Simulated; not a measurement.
# MgF2: response to strain, part 2 of 2

Aim: deform MgF2 (equal xx and yy strain of -3 %) and compute stress, forces and field gradients with LAPW, PAW and all-electron datasets made for the crystal.

DFT PBE; a database cell (COD). «Crystal datasets» are all-electron PAW datasets made for this crystal. Earlier steps stand in the parts before.

## (5) All-electron PAW on datasets made for the crystal

The input, input.yaml:

```yaml
crystal:
  lattice:
    - [4.482661, 0.0, 0.0]
    - [0.0, 4.482661, 0.0]
    - [0.0, 0.0, 3.0159]
  atoms:
    - { symbol: Mg, position: [0.0, 0.0, 0.0] }
    - { symbol: Mg, position: [0.5, 0.5, 0.5] }
    - { symbol: F, position: [0.3028, 0.3028, 0.0] }
    - { symbol: F, position: [0.1972, 0.8028, 0.5] }
    - { symbol: F, position: [0.6972, 0.6972, 0.0] }
    - { symbol: F, position: [0.8028, 0.1972, 0.5] }
kpoints:
  mp_grid: { grid: [5, 5, 7] }
scf:
  occupations: { method: fermi_dirac, width: 0.02 }
hamiltonian:
  xc: pbe
  pseudopotentials: { kind: all_electron, datasets: crystal }
output:
  forces: true
  stress: true
  eigenvalues: true
  efg: { contact_densities: true }
```

Command:

```
$ dft run input.yaml --threads 2 --pin off --max-ram 6144MiB --backend cpu --events-out ev --progress --plain --runs-dir out
```

The log of the run:

```text
hamiltonian.pseudopotentials.datasets: crystal makes datasets for this crystal and solves the spheres of its atoms anew in each pass: cutoff 420.0 eV, the density's 1680.0 eV; for an error of 0.50 meV an atom under PBE, 3.0 meV for the cell; an energy difference from a run of another recipe may be off by several times the error for the cell, under r2SCAN by more, where some 0.1 meV an atom stays at smaller errors; F in spheres of 0.942 Å, 7 of its electrons in bands; Mg in spheres of 0.974 Å, 10 of its electrons in bands
Engine: dft
Pseudopotentials: kind: all_electron
Pseudopotential: Mg, paw, valence charge 10, recommended cutoff 420 eV (normal), Koelling and Harmon's equation, gaussian nucleus
Pseudopotential: F, paw, valence charge 7, recommended cutoff 420 eV (normal), Koelling and Harmon's equation, gaussian nucleus
Functional definition: PBE
  parameter kappa = 0.804
  parameter beta = 0.06672455060314922
  exchange = pbe_x(kappa = kappa, mu = beta*pi^2/3)
  correlation = pbe_c(beta = beta)
Crystal: 6 atoms, lattice volume = 60.602 Å³
Basis set: ecut = 420 eV, 1187 PW (Γ), exchange–correlation on 60×60×48 points (8 copies of the dense FFT grid, shifted against one another)
Bands: 30, of which v1, the nominal top of the filled ones, is band 24 counted from 1 (23 counted from 0)
Symmetry: 16 space group operations
Space group: P42/mnm (ITA 136), of the structure as read, at distance tolerance 3.9e-5 Å
k-points: 24 of 175
Non-local potential: Mg, projectors of the file, l = 0: 2, l = 1: 2
Non-local potential: F, projectors of the file, l = 0: 2, l = 1: 2
PAW form: soft (Blöchl's): semilocal exchange-correlation on the pseudo side does not see the compensation charge
PAW one-centre angular grid: Mg, 110 points (default); XC on its mesh's 1899 points in the sphere
PAW one-centre angular grid: F, 110 points (default); XC on its mesh's 1909 points in the sphere
Initial density: superposition of atomic densities (neutral atoms: chi_scale 0, normalization atom)
Initial wavefunctions: pseudopotential atomic-orbital guess
Functional: x = pbe(κ = 0.804, μ = 0.2195149727645171), c = pbe(β = 0.06672455060314922)
iter 1 solved again at ethr=1.78e-2 eV; its pass at ethr=1.00e-1 eV (dr2=8.56e0 eV) is discarded
SCF iter   1: F=—  HF=-21790.065539 eV  |F-HF|=—  |Δ(HF+E_count)|=         —  Δρ=1.34e-1  dr2=8.61e0  ethr=1.78e-2  ⟨swp⟩=2.7  Hψ=3602  notcnv=0
preconditioner: auto → Resta (q_TF=auto, 2.624 Å⁻¹)  ε∞=2.5  [insulator: Δε(μ)=9.135 eV  Ē_g=21.711 eV  σ=0.020 eV  W_gap=1.00  n_scr=18 (ndim 8)  ℏωp=27.0 eV  f_vac=0.000  D(μ)=0.00/eV (n_scr^D=0)  ε∞_Penn≈2.5]
iter 2 solved again at ethr=7.37e-4 eV; its pass at ethr=1.78e-2 eV (dr2=3.54e-1 eV) is discarded
SCF iter   2: F=—  HF=-21787.640559 eV  |F-HF|=—  |Δ(HF+E_count)|=    2.42e0  Δρ=3.32e-2  dr2=3.54e-1  ethr=7.37e-4  ⟨swp⟩=3.1  Hψ=3290  notcnv=0  defer=12
SCF iter   3: F=—  HF=-21787.610480 eV  |F-HF|=—  |Δ(HF+E_count)|=   3.01e-2  Δρ=1.83e-2  dr2=1.52e-1  ethr=7.37e-4  ⟨swp⟩=2.3  Hψ=1449  notcnv=0  defer=9
SCF iter   4: F=—  HF=-21787.637489 eV  |F-HF|=—  |Δ(HF+E_count)|=   2.70e-2  Δρ=4.00e-3  dr2=3.46e-3  ethr=3.18e-4  ⟨swp⟩=3.7  Hψ=1841  notcnv=0  defer=6
SCF iter   5: F=—  HF=-21787.644405 eV  |F-HF|=—  |Δ(HF+E_count)|=   6.92e-3  Δρ=5.59e-4  dr2=8.69e-5  ethr=7.21e-6  ⟨swp⟩=3.4  Hψ=1904  notcnv=0  defer=4
SCF iter   6: F=—  HF=-21787.644469 eV  |F-HF|=—  |Δ(HF+E_count)|=   6.46e-5  Δρ=4.26e-4  dr2=5.50e-5  ethr=1.81e-7  ⟨swp⟩=3.2  Hψ=2019  notcnv=0  defer=4
SCF iter   7: F=—  HF=-21787.644331 eV  |F-HF|=—  |Δ(HF+E_count)|=   1.39e-4  Δρ=7.50e-5  dr2=2.77e-6  ethr=1.15e-7  ⟨swp⟩=3.1  Hψ=1708  notcnv=0  defer=2
SCF iter   8: F=—  HF=-21787.644333 eV  |F-HF|=—  |Δ(HF+E_count)|=   2.77e-6  Δρ=1.74e-5  dr2=1.27e-7  ethr=5.76e-9  ⟨swp⟩=3.0  Hψ=1689  notcnv=0
SCF iter   9: F=-21787.644333 eV  HF=-21787.644333 eV  |F-HF|=5.35e-10  |Δ(HF+E_count)|=   3.62e-9  Δρ=1.77e-6  dr2=1.73e-9  ethr=2.65e-10  ⟨swp⟩=3.0  Hψ=1571  notcnv=0
SCF 1 converged in 9 iterations: F = -21787.644335 eV  dr2 = 1.73e-9
  Residual-converged pass: ⟨swp⟩=3.0  Hψ=1443  notcnv=0  max |occ|·‖R‖ = 6.5e-6 eV (tolerance 6.7e-6 eV)  dr2=1.64e-9  dr2_onsite=1.71e-9  max |Δocc| = 0.0e0
SCF converged after 9 iterations
Free energy (F): -21787.644335 eV
Harris-Foulkes:  -21787.644335 eV  (|F-HF|=5.35e-10)
Internal energy: -21787.644335 eV  (E = F + TS)
E sigma→0 (E₀):  -21787.644335 eV
Past the cutoff: the bands carry plane waves up to 1.75 times it, of which those up to 1.5 times it add -0.000211 eV an atom, each by itself; the spheres take 0.000249 eV an atom off the energy for waves past 1.75 times it
By the cutoff:   a pressure is off by up to 0.009 GPa (1.2 times the spheres' own share and the shells' term, over an atom's volume, and 0.004 GPa: a bound that held against runs at twice the plane waves)
Past the cutoffs: a stress includes -0.0001 GPa for waves and charges beyond them, in addition to the slope of what the spheres take
In the spheres:  the bands' charges fall short by 5.9e-8 e at most (sound up to 1e-3)
Fermi energy:    6.833509 eV
--- Per-component energies (eV) ---
  The terms above E_closure are by the made datasets' own strengths, without shells solved beside the bands.
--- Forces (eV/Å), atoms counted from 1 ---
  atom   1  Mg    -0.00000000    -0.00000000     0.00000000
  atom   2  Mg     0.00000000     0.00000000     0.00000000
  atom   3  F     -0.03571464    -0.03571464     0.00000000
  atom   4  F      0.03571464    -0.03571464     0.00000000
  atom   5  F      0.03571464     0.03571464     0.00000000
  atom   6  F     -0.03571464     0.03571464     0.00000000
  max |Σ_I F_I| component: 1.39e-17 eV/Å
--- Stress (GPa, compression-positive) ---
       14.606003       0.000000       0.000000
        0.000000      14.606003       0.000000
        0.000000       0.000000      13.142571
  P = ⅓ Tr σ = 14.1182 GPa (141.182 kbar)
--- PAW observables at the nuclei: V_zz in 10²¹ V/m², potentials from the cell's mean, atoms counted from 1 ---
  atom   1  Mg V_zz =    +1.086819   η = 0.2796   by run symmetry: allowed
            electrostatic potential = -1101.665890 V   contact ρ = 7800.160950 e/Å³
  atom   2  Mg V_zz =    +1.086819   η = 0.2796   by run symmetry: allowed
            electrostatic potential = -1101.665890 V   contact ρ = 7800.160950 e/Å³
  atom   3  F  V_zz =    -4.375530   η = 0.2052   by run symmetry: allowed
            electrostatic potential = -736.955274 V   contact ρ = 3126.255208 e/Å³
  atom   4  F  V_zz =    -4.375530   η = 0.2052   by run symmetry: allowed
            electrostatic potential = -736.955274 V   contact ρ = 3126.255208 e/Å³
  atom   5  F  V_zz =    -4.375530   η = 0.2052   by run symmetry: allowed
            electrostatic potential = -736.955274 V   contact ρ = 3126.255208 e/Å³
  atom   6  F  V_zz =    -4.375530   η = 0.2052   by run symmetry: allowed
            electrostatic potential = -736.955274 V   contact ρ = 3126.255208 e/Å³
--- Band table (eV; the first three rows and the last of 24) ---
  k-point 0: bands = ["-67.4968", "-67.4953", "-34.2895", "-34.2895", "-34.2560", "-34.2560", "-34.2503", "-34.2448", "-17.9917", "-16.9890", "-16.9890", "-16.9309", "-1.2915", "0.2279", "0.8300", "0.8300", "0.9149", "1.0219", "1.6835", "1.6835", "2.2707", "2.7153", "2.7153", "3.0202", "10.6463", "15.7587", "15.7587"]
  k-point 1: bands = ["-67.4962", "-67.4948", "-34.2863", "-34.2863", "-34.2605", "-34.2560", "-34.2560", "-34.2556", "-17.9051", "-16.9785", "-16.9785", "-16.9433", "-1.1576", "0.3760", "0.7257", "0.8877", "0.8877", "0.9442", "1.5183", "1.5183", "1.8838", "2.6366", "2.6366", "2.9042", "11.2576", "16.2234", "16.2234"]
  k-point 2: bands = ["-67.4948", "-67.4938", "-34.2832", "-34.2800", "-34.2787", "-34.2787", "-34.2565", "-34.2565", "-17.6777", "-17.0025", "-16.9547", "-16.9547", "-0.8023", "0.3781", "0.6586", "0.7905", "0.8978", "0.8978", "1.1308", "1.3323", "1.3323", "2.4201", "2.4201", "2.5596", "12.7333", "17.3156", "17.3156"]
  k-point 23: bands = ["-67.4933", "-67.4933", "-34.3015", "-34.3005", "-34.2718", "-34.2713", "-34.2583", "-34.2575", "-17.2217", "-17.1901", "-16.9999", "-16.9886", "-0.9248", "-0.8573", "-0.1887", "-0.1715", "1.1577", "1.4672", "1.5941", "1.8181", "2.2617", "2.3260", "2.4715", "2.5046", "16.0757", "16.7494", "17.1227"]
```

Run time: 7.3 s. Hardware: 2 threads of Arm Neoverse V1, shared host; peak memory 0.59 GiB.

In short: pressure 14.12 GPa; gap on the k mesh 7.63 eV (an odd mesh misses the zone boundary); largest force 0.051 eV/Å; Vzz Mg1 1.09 (η = 0.28), F3 -4.38 (η = 0.21) (10²¹ V/m²).

## (6) Stress and forces compared

Stress (GPa, compression positive):

```tsv
method	xx	yy	zz	yz	xz	xy
LAPW	14.61	14.61	13.15	0.00	0.00	0.00
PAW	14.61	14.61	13.16	0.00	0.00	0.00
crystal datasets	14.61	14.61	13.14	0.00	0.00	0.00
```

Forces (eV/Å):

```tsv
atom	LAPW x	LAPW y	LAPW z	PAW x	PAW y	PAW z	crystal datasets x	crystal datasets y	crystal datasets z
Mg1	0.000	0.000	0.000	0.000	0.000	0.000	0.000	0.000	0.000
Mg2	0.000	0.000	0.000	0.000	0.000	0.000	0.000	0.000	0.000
F3	-0.036	-0.036	0.000	-0.033	-0.033	0.000	-0.036	-0.036	0.000
F4	0.036	-0.036	0.000	0.033	-0.033	0.000	0.036	-0.036	0.000
F5	0.036	0.036	0.000	0.033	0.033	0.000	0.036	0.036	0.000
F6	-0.036	0.036	0.000	-0.033	0.033	0.000	-0.036	0.036	0.000
```

```
          method  pressure (GPa)  gap on the k mesh (eV)  largest force (eV/Å)  Vzz Mg1 (10²¹ V/m²)  Vzz F3 (10²¹ V/m²)  SCF cycles, all passes
            LAPW           14.12                    7.63                 0.050                    –                   –                       8
             PAW           14.13                    7.64                 0.047                 1.06               -4.41                       6
crystal datasets           14.12                    7.63                 0.051                 1.09               -4.38                       9
```

## (7) Summary of results

What follows sums up all 2 parts.

```
                                 quantity                                              value
                                 pressure  LAPW 14.12, PAW 14.13, crystal datasets 14.12 GPa
largest shear or deviatoric stress (LAPW)                                           0.98 GPa
```

**Reading.** The largest part of the stress beyond the pressure is 0.98 GPa in size, in the zz component; the atoms are carried along and not relaxed. No run of the undeformed cell stands beside it, so the pressure holds what the given cell had before the change. PAW: stress within 0.01 GPa of LAPW, forces within 3 meV/Å. Crystal datasets: stress within 0.01 GPa of LAPW, forces within 1 meV/Å.
